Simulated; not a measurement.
**Defect calculation, host KNbO$_{3}$**

These are results of DFT PBEsol, scalar-relativistic, plane waves, PAW, not measurements. Run with 420 eV cutoff, 2×2×2 k-mesh, shifted by half a step, Gaussian smearing of 0.01 eV, no spin polarisation.

Host crystal, relaxed:

```xyz
5
Lattice="3.9865 0.0000 0.0000 0.0000 3.9865 0.0000 0.0000 0.0000 3.9865" Properties=species:S:1:pos:R:3 pbc="T T T"
K     0.0000    0.0000    0.0000
Nb    1.9932    1.9932    1.9932
O     0.0000    1.9932    1.9932
O     1.9932    0.0000    1.9932
O     1.9932    1.9932    0.0000
```

Supercell of 40 atoms, rows in host cell vectors: 0 -2 0; 2 0 0; 0 0 2. Atoms relax at the host's cell, keeping the symmetry that the supercell leaves at the site. The cell is small, so energies carry finite-size errors of tenths of an eV. The host's Kohn–Sham gap is 1.53 eV. Atoms are taken from and returned to the elements' standard states.

The defect is a foreign atom on an O site at (0.000, 0.500, 0.500) of the host cell.

| charge | E_f at the valence band top (eV) | moment (μB) | largest move (Å) | atoms near the site |
| --- | --- | --- | --- | --- |
| 0 | 7.63 | 0.00 | 0.21 | 2 Nb at 2.20 Å |

Q: Which element is it? Judge by the nearest distance in charge 0 and covalent radii.
A. Rh
B. Se
C. Cr
D. Mg
E. Re

A: B. The nearest neighbour is Nb at 2.20 Å, and the summed covalent radii with Nb are 3.03 Å for Cr, 3.05 Å for Mg, 3.15 Å for Re, 3.06 Å for Rh, 2.84 Å for Se, so Se fits best. Bonds can miss such sums by a tenth of an ångström or more.

Symmetry holds off the tilts and polar distortions that many cubic perovskites undergo.

Run times: 6 of the runs behind this took 1 to 37 s of wall time each (median 4.4 s), on 1 to 4 threads of Arm Neoverse N1 (where recorded). Of these: PBEsol single point, 3.9 s on 4 threads; PBEsol relaxation, 37 s on 4 threads. Launch command of the longest: `dft run input.yaml --threads 4 --pin off --max-ram 6144MiB --backend cpu --events-out ev --progress --plain --runs-dir out`. This isn't a like-for-like benchmark. Some machines were shared with other jobs. The program was a development build.
